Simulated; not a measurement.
How much do the gradients of MnAl12 depend on the method?

Cell: a computed structure from the Materials Project (it need not be an observed phase), atoms as given.

Space group Im-3 (No. 204); a = 7.4042 Å.

| site | Wyckoff | site symmetry | x | y | z |
| --- | --- | --- | --- | --- | --- |
| Mn | 2a | m-3. | 0.0000 | 0.0000 | 0.0000 |
| Al | 24g | m.. | 0.3148 | 0.5000 | 0.8049 |

One atom of each set is listed; the run and its k-mesh use a cell of 13 atoms with edges of 6.41, 6.41, 6.41 Å.

First run. Computed with an electronic-structure code: DFT, PBE, plane waves and PAW, scalar-relativistic, collinear spin, 420 eV cutoff, Γ-centred 7×7×7 k-points, Fermi–Dirac smearing 0.05 eV. Start moments as typed (μB): 4 on each Mn, none on the rest.

```csv
site,V_zz (10²¹ V/m²),η,m (μB)
Mn,0.00,–,0.00
Al,-1.34,0.95,0.00
```

Second run. The same atoms and settings, except that the functional is r2SCAN and the cutoff is 500 eV.

Task: What does the second run give?

Result: 

```
site   V_zz     η  change of V_zz  m (μB)
  Mn   0.00     –            0.00    0.42
  Al  -1.30  0.86           +0.04   -0.01
```

The largest change of V_zz is on Al, from -1.34 to -1.30. The absolute magnetisation of the cell goes from 0.0 to 0.7 μB.

The run finds no gap above 0.1 eV (a metal, or nearly one), so the gradients can move by 10 % or more with the k-mesh.
For the first run: The start moments die out, and the run ends without spin.
For the second run: The program didn't check the stability of this electronic state in full, so a lower one may lie near. With these PAW files V_zz is typically within 2 to 3 % of all-electron values, but misses above 10 % occur on Al. The run lost most of its start moments on Mn; a state with other moments may lie lower. The magnetic order is the one that the run reached from its start moments, not necessarily the measured one (the real compound may not order at all).

Of two timed runs behind this (inputs of 13 atoms), the shorter took 44 s of wall time and the longer 2.5 min, on one thread of Arm Neoverse V1. Launch command: `dft run input.yaml --threads 1 --pin off --max-ram 2560MiB --backend cpu --events-out ev --progress --plain --runs-dir out`. The hosts were shared, so the times are rough. The program was a development build.
